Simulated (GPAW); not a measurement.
Runs of GPAW 26.7.0 on KCl (Sylvite). It takes space group Fm-3m (No. 225, cubic). Conventional cell: a = 6.293 Å, b = 6.293 Å, c = 6.293 Å, α = 90.00°, β = 90.00°, γ = 90.00°. K (site symmetry m-3m) has 6 Cl at 3.15 Å as nearest neighbours. Around Cl (site symmetry m-3m) lie 6 K at 3.15 Å. 

```csv
task,level,potentials or basis,spin,cell,smearing,eigensolver,optimizer,fmax,max steps,target pressure,gap on the mesh (eV),pressure (GPa),moment (μB)
single point,BLYP+D3(BJ),"PAW data sets generated in the run's folder for this functional, pw","collinear, ferromagnetic start",as given,gaussian 0.1 eV,davidson,-,-,-,-,5.18,-0.8,0.00
relaxation of cell and atoms,RPBE,"the program's PAW data sets (release 1.2.1) made for this functional, pw","collinear, zero start",relaxed to 20 GPa,gaussian 0.1 eV,-,LBFGS,0.02 eV/Å,40,20 GPa,(a),20.0,0.00
single point,r2SCAN+D3(BJ),"GPAW PAW data sets (gpaw-data 1.2.1), pw",off,volume scaled by 1.08,improved-tetrahedron-method,-,-,-,-,-,5.57,-1.7,-
single point,PBEsol,"PAW data sets generated in the run's folder for this functional, pw",off,as given,gaussian 0.1 eV,-,-,-,-,-,5.03,(b),-
single point,PBE,"GPAW PAW data sets (gpaw-data 1.2.1), pw",off,as given,gaussian 0.02 eV,-,-,-,-,-,5.19,0.7,-
```

Alike in all rows: k mesh 7 × 7 × 7; cutoff (eV) 600.

**Question.** Fill in the values left out.

**Answer.** (a) 6.21; (b) -0.5.

Caveats: an odd mesh through Γ misses points on the zone boundary, where band edges often lie; each step starts from the last one's moments, so a moment once lost doesn't come back (some runs); the real-space grid changes only in steps as the cell moves (some runs); the PAW data sets were made with another functional, which shifts forces and pressure a little (some runs).

Wall times with 2 atoms in the input: PBE single point, 13 s; PBEsol single point, 14 s; BLYP+D3(BJ) single point, 25 s; r2SCAN+D3(BJ) single point, 43 s; RPBE cell relaxation, 86 s. They ran on one thread of Intel Xeon Platinum 8488C (Sapphire Rapids). Each time covers all that its run computed. The hosts were shared with other jobs, which can slow a run.
